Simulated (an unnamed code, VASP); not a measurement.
# Sc in VASP and in the unnamed code

```
CELL_PARAMETERS angstrom
0.00000 2.26000 2.26000
2.26000 0.00000 2.26000
2.26000 2.26000 0.00000
ATOMIC_POSITIONS crystal
Sc 0.00000 0.00000 0.00000
```

This isn't the form of Sc at room conditions, which is hcp.

Alike in both runs: task relaxation of cell and atoms; functional PBEsol; k mesh 10 × 10 × 10; occupations fermi-dirac, width 0.05 eV; no spin polarisation.

|  | VASP | unnamed code |
| --- | --- | --- |
| version | VASP 6.6.1 | unnamed code |
| potentials or method | VASP PAW PBE potentials, release 64 (Sc_sv) | unnamed-code PAW |
| plane-wave cutoff (eV) | 600 | 420 |
| valence electrons in the cell | 11 | 11 |

```tsv
	VASP	unnamed code	unnamed code less VASP
gap on the k mesh at the Fermi level, each at its own relaxed structure (eV)	none	none	-
relaxed volume (Å³/atom)	23.63	23.61	-0.021
relaxed cell length with the largest relative difference (Å)	3.221	3.220	-0.0010
energy change over the relaxation (meV/atom)	-2	-2	+0.2
```

A gap of «none» marks a metal or a gap that the smearing closes.

Caveats: the PAW data sets were made with another functional, which shifts forces and pressure a little (VASP); the plane-wave basis is chosen anew once the cell has moved, so the energies of steps on either side of that aren't comparable (unnamed code); the PAW data sets come from PBE, with cores solved anew for the run's functional, which leaves a small shift of forces and pressure (unnamed code). Zero-point motion and thermal expansion aren't in these numbers.

Cost of the runs:

|  | VASP | unnamed code |
| --- | --- | --- |
| wall time | not given | 2.2 s |
| run on | 1 core | 2 threads |
| processor | AMD EPYC 7R13 (Zen 3) | Arm Neoverse V1 |
| launch command | `mpirun -np 1 vasp_std > vasp.out` | `dft run input.yaml --threads 2 --pin off --max-ram 5632MiB --backend cpu --events-out ev --progress --plain --runs-dir out` |

Each time is that of a single run on a shared host, so it is rough. The unnamed code's time covers its whole relaxation, of 4 steps. The unnamed code was a development build.
